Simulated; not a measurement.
## Ni: checking an input

System: Ni, a measured crystal structure (space group Fm-3m); the cell holds 1 atom. Source: COD entry 9012998; it may be a high-temperature, high-pressure or metastable form.

These are results of DFT, PBE, PAW, plane waves, scalar-relativistic, not measurements.

```yaml
crystal:
  lattice:
    - [0.0, 1.7694, 1.7694]
    - [1.7694, 0.0, 1.7694]
    - [1.7694, 1.7694, 0.0]
  atoms:
    - { symbol: Ni, position: [0.0, 0.0, 0.0], spin: 2.0 }
magnetization:
  spin_polarized: true
hamiltonian:
  xc: pbe
  pseudopotentials: { kind: paw }
basis:
  ecutwfc: 30
kpoints:
  mp_grid: { grid: [12, 12, 12] }
scf:
  occupations: { method: fermi_dirac, width: 0.05 }
  lower_state_search: "off"
  max_iter: 60
output:
  forces: true
  stress: true
```

With one magnetic atom in the cell its copies can only be parallel; orders in a larger cell may lie lower. Only one magnetic start was run, with no search, so the state need not be the lowest.

Launched as:
```sh
dft run input.yaml --threads 2 --pin off --max-ram 5120MiB --backend cpu --events-out ev --progress --plain --runs-dir out
```

Machine: 2 threads of Arm Neoverse V1 (shared host).

Q: Does the program run this input?

A: No, it refuses it: inconsistent input (basis.ecutwfc, kpoints): the smallest per-k basis holds n_pw = 1 plane waves (k-point 0, counted from 0 among those solved) but the deck needs at least 10 band(s) per channel, and no run solves more bands than the smallest per-k basis has plane waves [...]

Q: What has to change?

A: The setting at fault is “cutoff 30 eV”: with Fermi–Dirac smearing of 0.05 eV and the automatic number of bands the same cell converges in 11 iterations, spin-polarised, site moments Ni1 0.73 μB, total 0.69 μB per cell, no gap on the k-mesh.
